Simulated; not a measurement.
## TeRh under changes of volume

One of the cells (19.509 Å³/atom); the others are scaled copies at fixed shape and fractional positions:

```xyz
4
Lattice="3.9900 0.0000 0.0000 -1.9950 3.4554 0.0000 0.0000 0.0000 5.6600" Properties=species:S:1:pos:R:3 pbc="T T T"
Te    1.9950    1.1518    4.2450
Te    0.0000    2.3036    1.4150
Rh    0.0000    0.0000    2.8300
Rh    0.0000    0.0000    0.0000
```

```yaml
Program: an electronic-structure code
Functional: PBEsol
Potentials_or_basis: all-electron LAPW, scalar-relativistic
Cutoff: 273 eV (chosen from the basis error)
Basis_error_allowed: 0.001 eV/atom
k_mesh: 8 × 8 × 5
Occupations: fermi-dirac, width 0.05 eV
Spin: no spin polarisation
```

| volume (Å³/atom) | energy over the lowest point (meV/atom) | pressure (GPa) |
| --- | --- | --- |
| 18.338 | 33.68 | 10.2 |
| 18.729 | 13.93 | 6.3 |
| 19.119 | 3.05 | 2.8 |
| 19.509 | 0.00 | -0.2 |
| 19.899 | 3.86 | -2.9 |
| 20.289 | ? | ? |
| 20.679 | 29.30 | -7.4 |

Q: What does the run at 20.289 Å³/atom give?

A: Energy over the lowest point 13.86 meV/atom; pressure -5.3 GPa.

Worked out: A Birch-Murnaghan fit of order 3 (a polynomial in V^(-2/3)) to the other rows has its minimum at 19.48 Å³/atom with B0 = V·E''(V) = 143 GPa and B' = 5.0 at fixed shape and positions, which overstates the stiffness. It gives 13.86 meV/atom at 20.289 Å³/atom, against the run's 13.86, and -dE/dV = -5.3 GPa, against -5.3.

Energies are extrapolated to zero smearing.

Cost: 7 timed runs behind this (PBEsol single point; inputs of 4 atoms) took 18 to 19 s of wall time each (median 19 s), on 2 threads of Arm Neoverse V2. Launch command: `dft run input.yaml --threads 2 --pin off --max-ram 8192MiB --backend cpu --events-out ev --progress --plain --runs-dir out`. The hosts were shared, and the program was a development build.
